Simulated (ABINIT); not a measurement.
# CuO (P1) in ABINIT: convergence with pawecutdg

Aim: find how far pawecutdg must go before the results for CuO settle, at PBEsol. This setting moves, with any that are tied to it; all else stays.

All numbers are computed with ABINIT 10.8.3 (patched build); they aren't measurements. Logs are shortened: lines on timing, memory, paths and dates and some standing lists are left out, and cuts for length are marked. The log counts tension as positive stress, the text compression.

## (1) The cell of the first run

The typed cell holds 4 atoms: a = 2.880 Å, b = 2.880 Å, c = 5.176 Å, α = 89.81°, β = 89.81°, γ = 89.22°.

The cell comes from a database or a generator and needn't be the stable form of this composition.

The cell isn't the ideal one: atoms moved at random, drawn with an rms of 0.05 Å.

## (2) With pawecutdg 26.8

The input, run.abi:

```
pp_dirpath "./"
pseudos "Cu.GGA_PBE-JTH.xml, O.GGA_PBE-JTH.xml"

acell 5.4414681974 5.4415506244 9.7819735697
rprim
     1.0000000000     0.0000000000     0.0000000000
     0.0135690756     0.9999079359     0.0000000000
     0.0033798383     0.0033314483     0.9999887390
ntypat 2
znucl 29 8
natom 4
typat 1 1 2 2
xred
    -0.0130100000     0.5065550000    -0.0001290000
     0.4863870000     0.0009910000     0.5025370000
     0.9959260000    -0.0093790000     0.7470280000
     0.0000390000     0.9917150000     0.2500130000
chkprim 0
chksymtnons 0
tolsym 1.0e-6

ecut 26.0
pawecutdg 26.8
pawxcdev 0

kptopt 1
ngkpt 6 6 4
nshiftk 1
shiftk 0.0 0.0 0.0

ixc -116133

nband 30
occopt 6
tsmear 0.00367493

nstep 100
tolvrs 1.0e-9

iomode 3
prtwf 0
prtden 0
prteig 0
prtebands 0
enunit 1
```

Potentials or basis: JTH PAW PBE v2.0.

The run is started by

```bash
$ mpirun --bind-to none -np 4 abinit run.abi > log 2>&1
```

Run time: 56 s. Hardware: 4 MPI ranks of Arm Neoverse V2, shared host; peak memory 0.44 GiB.

It converged, with:

- Free energy: -11641.7553 eV
- Pressure: -1.5 GPa
- Largest force: 0.661 eV/Å
- Band gap on the k mesh: none (metal or under the smearing width)
- Valence electrons inside the program's atomic spheres: Cu 17.33, 17.32; O 4.48

## (3) With pawecutdg 31.2

run.abi, as its differences from that of step 2:

```diff
@@ -22,3 +22,3 @@
 ecut 26.0
-pawecutdg 26.8
+pawecutdg 31.2
 pawxcdev 0
```

Potentials or basis: JTH PAW PBE v2.0.

The run is started by

```bash
$ mpirun --bind-to none -np 4 abinit run.abi > log 2>&1
```

Run time: 58 s. Hardware: 4 MPI ranks of Arm Neoverse V2, shared host; peak memory 0.44 GiB.

The run converged. Its results:

```yaml
Free_energy: -11641.7546 eV
Pressure: -1.5 GPa
Largest_force: 0.647 eV/Å
Band_gap_on_the_k_mesh: none (metal or under the smearing width)
Valence_electrons_inside_the_program's_atomic_spheres: Cu 17.32, 17.33; O 4.49
```

## (4) With pawecutdg 39

run.abi, as its differences from that of step 3:

```diff
@@ -22,3 +22,3 @@
 ecut 26.0
-pawecutdg 31.2
+pawecutdg 39.0
 pawxcdev 0
```

The run is started by

```bash
$ mpirun --bind-to none -np 4 abinit run.abi > log 2>&1
```

It took 53 s on 4 MPI ranks of Arm Neoverse V2, shared host; peak memory 0.44 GiB.

The run converged. Its results:

| Item | Value |
| --- | --- |
| Free energy | -11641.7545 eV |
| Pressure | -1.5 GPa |
| Largest force | 0.661 eV/Å |
| Band gap on the k mesh | none (metal or under the smearing width) |
| Valence electrons inside the program's atomic spheres | Cu 17.32, 17.33; O 4.49 |

## (5) With pawecutdg 46.8

run.abi, as its differences from that of step 4:

```diff
@@ -22,3 +22,3 @@
 ecut 26.0
-pawecutdg 39.0
+pawecutdg 46.8
 pawxcdev 0
```

The run is started by

```bash
$ mpirun --bind-to none -np 4 abinit run.abi > log 2>&1
```

Run time: 53 s. Hardware: 4 MPI ranks of Arm Neoverse V2, shared host; peak memory 0.44 GiB.

It converged, with:

```yaml
Free_energy: -11641.7542 eV
Pressure: -1.5 GPa
Largest_force: 0.659 eV/Å
Band_gap_on_the_k_mesh: none (metal or under the smearing width)
Valence_electrons_inside_the_program's_atomic_spheres: Cu 17.32, 17.33; O 4.50
```

## (6) With pawecutdg 57.2

run.abi, as its differences from that of step 5:

```diff
@@ -22,3 +22,3 @@
 ecut 26.0
-pawecutdg 46.8
+pawecutdg 57.2
 pawxcdev 0
```

Potentials or basis: JTH PAW PBE v2.0.

The run is started by

```bash
$ mpirun --bind-to none -np 4 abinit run.abi > log 2>&1
```

Wall time 56 s (4 MPI ranks of Arm Neoverse V2, shared host); peak memory 0.48 GiB.

The run converged. Its results:

```
Free energy                                           : -11641.7543 eV
Pressure                                              : -1.5 GPa
Largest force                                         : 0.658 eV/Å
Band gap on the k mesh                                : none (metal or under the smearing width)
Valence electrons inside the program's atomic spheres : Cu 17.32, 17.33; O 4.50
```

## (7) With pawecutdg 70.2

run.abi, as its differences from that of step 6:

```diff
@@ -22,3 +22,3 @@
 ecut 26.0
-pawecutdg 57.2
+pawecutdg 70.2
 pawxcdev 0
```

The run is started by

```bash
$ mpirun --bind-to none -np 4 abinit run.abi > log 2>&1
```

Run time: 54 s. Hardware: 4 MPI ranks of Arm Neoverse V2, shared host; peak memory 0.52 GiB.

Results (log left out):

```yaml
Free_energy: -11641.7543 eV
Pressure: -1.5 GPa
Largest_force: 0.659 eV/Å
Band_gap_on_the_k_mesh: none (metal or under the smearing width)
Valence_electrons_inside_the_program's_atomic_spheres: Cu 17.32, 17.33; O 4.50, 4.49
```

## (8) With pawecutdg 85.8

run.abi, as its differences from that of step 7:

```diff
@@ -22,3 +22,3 @@
 ecut 26.0
-pawecutdg 70.2
+pawecutdg 85.8
 pawxcdev 0
```

Potentials or basis: JTH PAW PBE v2.0.

The run is started by

```bash
$ mpirun --bind-to none -np 4 abinit run.abi > log 2>&1
```

run.abo:

```text
.Version 10.8.3 of ABINIT
 Symmetries : space group P1 (#  1); Bravais aP (primitive triclinic)
================================================================================
 Values of the parameters that define the memory need of the present run
     intxc =       0    ionmov =       0      iscf =      17    lmnmax =      18
     lnmax =       6     mgfft =      48  mpssoang =       3    mqgrid =    4079
     natom =       4  nloc_mem =       2    nspden =       1   nspinor =       1
    nsppol =       1      nsym =       1    n1xccc =       1    ntypat =       2
    occopt =       6   xclevel =       2
       mpw =        1845          nfft =       34992          nkpt =          76
Pmy_natom=         1
 PAW method is used; the additional fine FFT grid is defined by:
   mgfftf=        90    nfftf =    207360
================================================================================
================================================================================

--------------------------------------------------------------------------------
------------- Echo of variables that govern the present computation ------------
--------------------------------------------------------------------------------
 -outvars: echo values of preprocessed input variables --------
            acell      5.4414681974E+00  5.4415506244E+00  9.7819735697E+00 Bohr
              amu      6.35460000E+01  1.59994000E+01
          chkprim           0
      chksymtnons           0
             ecut      2.60000000E+01 Hartree
           enunit           1
                       outvar_i_n : Printing only first  50 k-points.
              ixc     -116133
                       outvar_i_n : Printing only first  50 k-points.
         kptrlatt        6    0    0      0    6    0      0    0    4
          kptrlen      3.26488092E+01
            natom           4
            nband          30
            ngfft          27      27      48
          ngfftdg          48      48      90
             nkpt          76
            nstep         100
             nsym           1
           ntypat           2
                       prtocc : prtvol=0, do not print more k-points.
           occopt           6
        pawecutdg      8.58000000E+01 Hartree
         pawxcdev           0
           prtden           0
        prtebands           0
           prteig           0
            prtwf           0
            rprim      1.0000000000E+00  0.0000000000E+00  0.0000000000E+00
                       1.3569075600E-02  9.9990793590E-01  0.0000000000E+00
                       3.3798383000E-03  3.3314483000E-03  9.9998873900E-01
          spgroup           1
           tolsym      1.00000000E-06
           tolvrs      1.00000000E-09
           tsmear      3.67493000E-03 Hartree
            typat      1  1  2  2
           useylm           1
                       outvars : Printing only first  50 k-points.
           xangst     -1.7672063438E-02  1.4585111913E+00 -6.6774775626E-04
                       1.4093826345E+00  1.1519566580E-02  2.6013019704E+00
                       2.8804729552E+00 -1.4122338610E-02  3.8668703168E+00
                       4.3235414903E-02  2.8597360966E+00  1.2941520914E+00
            xcart     -3.3395359977E-02  2.7561867031E+00 -1.2618603805E-03
[... 164 lines left out ...]
    3     -0.00646505798748     0.00776144878687     0.00537086015933
    4     -0.00613878797037     0.00708683437874     0.00104202128573
 frms,max,avg= 6.6413193E-03 1.2538070E-02  -9.918E-06 -1.116E-07 -7.834E-06 h/b

 cartesian forces (eV/Angstrom) at end:
    1      0.12906353175793    -0.64473348729675    -0.01011013014969
    2      0.51905228598765    -0.11879593207073    -0.31965349245935
    3     -0.33244664829608     0.39910974350339     0.27618073370631
    4     -0.31566916944950     0.36441967586409     0.05358288890272
 frms,max,avg= 3.4151037E-01 6.4473349E-01  -5.100E-04 -5.738E-06 -4.028E-04 e/A
 length scales=  5.441468197400  5.441550624400  9.781973569700 bohr
              =  2.879500961964  2.879544580454  5.176397487229 angstroms
 Fermi (or HOMO) energy (eV) =   5.10385   Average Vxc (eV)= -11.31381
 Eigenvalues (   eV  ) for nkpt=  76  k points:
 kpt#   1, nband= 30, wtk=  0.00694, kpt=  0.0000  0.0000  0.0000 (reduced coord)
-107.44133 -107.39070  -65.09123  -65.04902  -65.03160  -64.99098  -64.73690  -64.70557
 -14.91238  -13.57755   -3.40363   -0.55867   -0.45007    1.15870    1.44393    1.55292
   1.76266    1.96989    2.24601    2.63732    2.68623    2.69672    2.77006    3.06959
   5.73158    5.79132    6.50017   11.12986   12.34993   18.49861
 prteigrs : prtvol=0 or 1, do not print more k-points.

--- !EnergyTerms
iteration_state     : {dtset: 1, }
comment             : Components of total free energy in Hartree
kinetic             :  3.68055025437975E+01
hartree             :  1.09679386564633E+02
xc                  : -1.11829892359079E+01
Ewald energy        : -2.40873408097604E+02
psp_core            :  1.44341764836910E+01
local_psp           : -2.74800046595063E+02
PAW spherical_terms : -6.18891867452350E+01
internal            : -4.27826565081688E+02
'-kT*entropy'       : -1.63373189742159E-05
total_energy        : -4.27826581419007E+02
total_energy_eV     : -1.16417543532902E+04
...

--- !EnergyTermsDC
iteration_state     : {dtset: 1, }
comment             : '"Double-counting" decomposition of free energy'
band_energy         : -4.47799235249689E+01
Ewald energy        : -2.40873408097604E+02
psp_core            :  1.44341764836910E+01
xc_dc               : -1.06307266870101E+02
PAW spherical_terms : -5.03001444008707E+01
internal            : -4.27826566409854E+02
'-kT*entropy'       : -1.63373189742159E-05
total_energy_dc     : -4.27826582747173E+02
total_energy_dc_eV  : -1.16417543894315E+04
...

--- !EnergyTermsWithPAWCore
iteration_state     : {dtset: 1, }
comment             : 'Components of total free energy, including PAW core contributions'
Total energy        : -3.45726670694969E+03
Total energy DC     : -3.45726670827786E+03
Total energy (eV)   : -9.40770197181789E+04
Total energy DC (eV): -9.40770197543201E+04
...

 Cartesian components of stress tensor (hartree/bohr^3)
  sigma(1 1)=  7.15770519E-06  sigma(3 2)=  7.92159666E-06
  sigma(2 2)=  2.51030182E-05  sigma(3 1)=  4.14928038E-06
  sigma(3 3)=  1.18103120E-04  sigma(2 1)= -1.94021041E-06

-Cartesian components of stress tensor (GPa)         [Pressure= -1.4746E+00 GPa]
- sigma(1 1)=  2.10586957E-01  sigma(3 2)=  2.33061420E-01
- sigma(2 2)=  7.38556294E-01  sigma(3 1)=  1.22076043E-01
- sigma(3 3)=  3.47471375E+00  sigma(2 1)= -5.70829611E-02

== END DATASET(S) ==============================================================
================================================================================

 -outvars: echo values of variables after computation  --------
            acell      5.4414681974E+00  5.4415506244E+00  9.7819735697E+00 Bohr
           etotal     -4.2782658275E+02
            fcart      2.5098860860E-03 -1.2538070103E-02 -1.9661072841E-04
                       1.0093959872E-02 -2.3102130626E-03 -6.2162707166E-03
                      -6.4650579875E-03  7.7614487869E-03  5.3708601593E-03
                      -6.1387879704E-03  7.0868343787E-03  1.0420212857E-03
            rprim      1.0000000000E+00  0.0000000000E+00  0.0000000000E+00
                       1.3569075600E-02  9.9990793590E-01  0.0000000000E+00
                       3.3798383000E-03  3.3314483000E-03  9.9998873900E-01
           strten      7.1577051859E-06  2.5103018194E-05  1.1810312002E-04
                       7.9215966592E-06  4.1492803786E-06 -1.9402104126E-06
           xangst     -1.7672063438E-02  1.4585111913E+00 -6.6774775626E-04
                       1.4093826345E+00  1.1519566580E-02  2.6013019704E+00
                       2.8804729552E+00 -1.4122338610E-02  3.8668703168E+00
                       4.3235414903E-02  2.8597360966E+00  1.2941520914E+00
             xred     -1.3010000000E-02  5.0655500000E-01 -1.2900000000E-04
                       4.8638700000E-01  9.9100000000E-04  5.0253700000E-01
                       9.9592600000E-01 -9.3790000000E-03  7.4702800000E-01
                       3.9000000000E-05  9.9171500000E-01  2.5001300000E-01
 Calculation completed.
```

It took 56 s on 4 MPI ranks of Arm Neoverse V2, shared host; peak memory 0.6 GiB.

What came out:

- Free energy: -11641.7544 eV
- Pressure: -1.5 GPa
- Largest force: 0.658 eV/Å
- Band gap on the k mesh: none (metal or under the smearing width)
- Valence electrons inside the program's atomic spheres: Cu 17.32, 17.33; O 4.50, 4.49

## (9) Result

```
pawecutdg  energy less the tightest run (meV/atom)  pressure (GPa)  largest force (eV/Å)  SCF cycles  CPU time (s)
     26.8                                    -0.22           -1.50                 0.661          20           220
     31.2                                    -0.05           -1.46                 0.647          20           230
       39                                    -0.02           -1.46                 0.661          20           210
     46.8                                     0.05           -1.47                 0.659          20           210
     57.2                                     0.03           -1.48                 0.658          21           220
     70.2                                     0.02           -1.47                 0.659          20           210
     85.8                                     0.00           -1.47                 0.658          21           230
```

Against the tightest run, the energy stays within 1 meV/atom from 26.8 on; the pressure stays within 0.1 GPa from 26.8 on; the largest force stays within 0.005 eV/Å from 39 on. The tightest run that finished is the yardstick and may itself not be fully converged.

Caveats: all runs use coarse meshes; the PAW data sets were made with another functional, which shifts forces and pressure a little; the run has no spin polarisation; semilocal functionals often make such compounds metallic where correlation or magnetic order opens a gap, which also shifts bond lengths.
